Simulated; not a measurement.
# A run on NbAs₂ that went wrong

The input below was meant for crystalline NbAs₂, with r2SCAN, plane waves and PAW.

```yaml
crystal:
  lattice:
    - [4.684, -1.698, 0.0]
    - [4.684, 1.698, 0.0]
    - [-3.83093, 0.0, 6.79326]
  atoms:
    - { symbol: Nb, position: [0.1574, 0.1574, 0.1965] }
    - { symbol: Nb, position: [0.86, 0.86, 0.472] }
    - { symbol: As, position: [0.4059, 0.4059, 0.1084] }
    - { symbol: As, position: [0.5941, 0.5941, 0.8916] }
    - { symbol: As, position: [0.8426, 0.8426, 0.8035] }
    - { symbol: As, position: [0.14, 0.14, 0.528] }
basis:
  ecutwfc: 500
kpoints:
  mp_grid: { grid: [12, 12, 6] }
hamiltonian:
  xc: r2scan
scf:
  occupations: { method: gaussian, width: 0.1 }
  max_iter: 89
output:
  forces: true
  stress: true
  eigenvalues: true
```

Command:

```bash
dft run input.yaml --threads 1 --pin off --max-ram 2560MiB --backend cpu --events-out ev --progress --plain --runs-dir out
```

From the log (HF is the Harris–Foulkes energy, dr2 the density residual in eV):

```text
Pseudopotential: Nb, paw, valence charge 13, recommended cutoff 500 eV (meta_gga)
Pseudopotential: As, paw, valence charge 15, recommended cutoff 500 eV (meta_gga)
Crystal: 6 atoms, lattice volume = 108.059 Å³
Basis set: ecut = 500 eV, 2723 PW (Γ), exchange–correlation on 160×160×240 points (64 copies of the dense FFT grid, shifted against one another)
Bands: 52, of which v1, the nominal top of the filled ones, is band 43 counted from 1 (42 counted from 0)
Symmetry: 2 space group operations
Space group: Cm (ITA 8), of the structure as read, at distance tolerance 4.8e-5 Å
k-points: 242 of 864 (time reversal used)
PAW frozen core: Nb, regenerated for the run's functional (the file was generated under x = pbe(κ = 0.804, μ = 0.2195), c = pbe(β = 0.0667))
PAW frozen core: As, regenerated for the run's functional (the file was generated under x = pbe(κ = 0.804, μ = 0.2195), c = pbe(β = 0.0667))
Initial density: superposition of atomic densities, corrected by the library's trained network
SCF iter   1: HF=-28584.609778 eV  Δρ=1.12e-2  dr2=2.92e-1  dr2_τ=4.52e-2
SCF iter   2: HF=-28584.649458 eV  Δρ=5.56e-3  dr2=3.07e-2  dr2_τ=7.10e-3
SCF iter   3: HF=-28584.653663 eV  Δρ=3.13e-3  dr2=1.10e-2  dr2_τ=6.67e-4
SCF iter   4: HF=-28584.655343 eV  Δρ=8.92e-4  dr2=1.22e-3  dr2_τ=2.22e-4
   ...
SCF iter   7: HF=-28584.655679 eV  Δρ=5.05e-5  dr2=3.94e-6  dr2_τ=7.56e-8
SCF iter   8: HF=-28584.655682 eV  Δρ=1.32e-5  dr2=4.05e-7  dr2_τ=1.04e-8
SCF iter   9: F=-28584.655682 eV  HF=-28584.655682 eV  Δρ=5.55e-6  dr2=5.98e-8  dr2_τ=9.77e-10
SCF 1 converged in 9 iterations: F = -28584.655682 eV  dr2 = 5.98e-8
SCF converged after 9 iterations
Free energy (F): -28584.655682 eV
E sigma→0 (E₀):  -28584.647819 eV
Entropy (-TS):   -0.015725 eV (-2.621 meV/atom)
Fermi energy:    14.961015 eV
--- Forces (eV/Å), atoms counted from 1 ---
  atom   1  Nb    -0.01856836     0.00000000    -2.12665258
  atom   2  Nb    -1.27107253     0.00000000     1.46233954
  atom   3  As    -0.55665872     0.00000000     1.72117207
  atom   4  As     0.37554706     0.00000000    -0.47595399
  atom   5  As    -0.39392839     0.00000000     0.35923910
  atom   6  As     1.86458100     0.00000000    -0.94020938
--- Stress (GPa, compression-positive) ---
        6.612396      -0.000000       7.106268
       -0.000000       7.166225      -0.000000
        7.106269      -0.000000       9.083702
  P = ⅓ Tr σ = 7.6208 GPa (76.208 kbar)
```

**Question.** What is the cause?
A. Lattice vectors converted from bohr twice
B. A cutoff far under the potentials' need
C. Two atoms' positions swapped
D. An atom left out of the cell, with fixed occupations
E. Fixed occupations on a metal

**Answer.** C. Two unlike atoms sit on each other's sites. The cure is the atoms on their own sites.

The change to the input (which also takes the iteration limit of the reference run):

```diff
 crystal:
   atoms:
-    - { symbol: Nb, position: [0.86, 0.86, 0.472] }
+    - { symbol: Nb, position: [0.8426, 0.8426, 0.8035] }
-    - { symbol: As, position: [0.8426, 0.8426, 0.8035] }
+    - { symbol: As, position: [0.86, 0.86, 0.472] }
 scf:
-  max_iter: 89
```

Result of the mended run: a pressure of 1.25 GPa, a largest force of 0.171 eV/Å, no gap. The faulty run's energy lay 762 meV per atom higher.

The mended run took 5.4 min on 1 thread of AMD EPYC (Zen 3) (shared host), peak memory 1.5 GiB.